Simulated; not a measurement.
**CdSe with an Se vacancy: field gradients at two levels of theory**

Cell: a supercell of CdSe (wurtzite type, P6_3mc) built from a COD entry, with the ions relaxed around the defect (PBE).

Space group P3m1 (No. 156); a = 8.6000, c = 14.0400 Å, γ = 120.00°.

```
site  Wyckoff  site symmetry       x       y       z
 Cd1       1a            3m.  0.0000  0.0000  0.9630
 Cd2       1a            3m.  0.0000  0.0000  0.5081
 Cd3       3d            .m.  0.9895  0.4947  0.9969
 Cd4       3d            .m.  0.0062  0.5031  0.5055
 Cd9       3d            .m.  0.1940  0.8060  0.2592
Cd10       3d            .m.  0.1677  0.8323  0.7534
Cd15       1c            3m.  0.6667  0.3333  0.2725
Cd16       1c            3m.  0.6667  0.3333  0.7406
Se17       1a            3m.  0.0000  0.0000  0.6942
Se18       3d            .m.  0.9843  0.4922  0.1861
Se19       3d            .m.  0.0042  0.5021  0.6912
Se24       3d            .m.  0.1647  0.8353  0.4391
Se25       3d            .m.  0.1702  0.8298  0.9436
Se30       1c            3m.  0.6667  0.3333  0.4538
Se31       1c            3m.  0.6667  0.3333  0.9304
```

One atom of each set is listed.

First run. The numbers come from a DFT calculation (PBE, plane waves and PAW, scalar-relativistic, 420 eV cutoff, Γ-centred 3×3×2 k-points, Fermi–Dirac smearing 0.01 eV, cell charge +2).

```csv
site,V_zz (10²¹ V/m²),η
Cd1,24.4,0.00
Cd2,-3.04,0.00
Cd3,3.77,0.84
Cd4,-1.60,0.10
Cd9,24.6,0.02
Cd10,2.11,0.43
Cd15,-7.68,0.00
Cd16,4.50,0.00
Se17,4.35,0.00
Se18,-6.85,0.52
Se19,1.12,0.24
Se24,7.46,0.41
Se25,4.69,0.48
Se31,-1.50,0.00
```

Second run. The same atoms and settings, except that the functional is r2SCAN and the cutoff is 500 eV.

**Question.** Given the first result, estimate the second.

**Answer.** 

```json
{"site": "Cd1", "V_zz": "25.9", "η": "0.00", "change of V_zz": "+1.49"}
{"site": "Cd2", "V_zz": "-3.29", "η": "0.00", "change of V_zz": "-0.25"}
{"site": "Cd3", "V_zz": "4.11", "η": "0.84", "change of V_zz": "+0.34"}
{"site": "Cd4", "V_zz": "-1.78", "η": "0.13", "change of V_zz": "-0.18"}
{"site": "Cd9", "V_zz": "25.9", "η": "0.03", "change of V_zz": "+1.29"}
{"site": "Cd10", "V_zz": "2.33", "η": "0.41", "change of V_zz": "+0.22"}
{"site": "Cd15", "V_zz": "-8.32", "η": "0.00", "change of V_zz": "-0.64"}
{"site": "Cd16", "V_zz": "4.80", "η": "0.00", "change of V_zz": "+0.30"}
{"site": "Se17", "V_zz": "4.20", "η": "0.00", "change of V_zz": "-0.15"}
{"site": "Se18", "V_zz": "-7.15", "η": "0.39", "change of V_zz": "-0.30"}
{"site": "Se19", "V_zz": "1.16", "η": "0.06", "change of V_zz": "+0.04"}
{"site": "Se24", "V_zz": "7.42", "η": "0.42", "change of V_zz": "-0.04"}
{"site": "Se25", "V_zz": "4.62", "η": "0.36", "change of V_zz": "-0.07"}
{"site": "Se31", "V_zz": "-1.57", "η": "0.00", "change of V_zz": "-0.07"}
```

The largest change of V_zz is on Cd1, from 24.4 to 25.9. In per cent, |V_zz| changes by +5 to +11 on Cd, -3 to +5 on Se (all sites that start above 0.5). Where |V_zz| stays above 0.1, η moves most on Se19, from 0.24 to 0.06. The table leaves out 1 of the 15 sites, with |V_zz| up to 3.61; their tensors move by 0.11 at most along any direction. The statements above cover all sites.

The defect repeats with the cell of 31 atoms, so it feels its images: sites between two images don't show the values beside a lone defect, and zeros or small values of η there can come from the images' arrangement. Cd and Se carry a gradient in the pure host already, so the values there aren't the defect's effect alone. A uniform background compensates the cell's charge. Without spin–orbit coupling (the program notes it for Cd) the gradients can shift by some per cent, and by up to a factor of two, as the program warns.

Cost: of two timed runs behind this (inputs of 31 atoms), the shorter needed 3.8 min of wall time and the longer 7 min, on 4 threads of Arm Neoverse V1. Launch command: `dft run input.yaml --threads 4 --pin off --max-ram 8192MiB --backend cpu --events-out ev --progress --plain --runs-dir out`. The machines were shared, so the times are rough. The program was a development build.
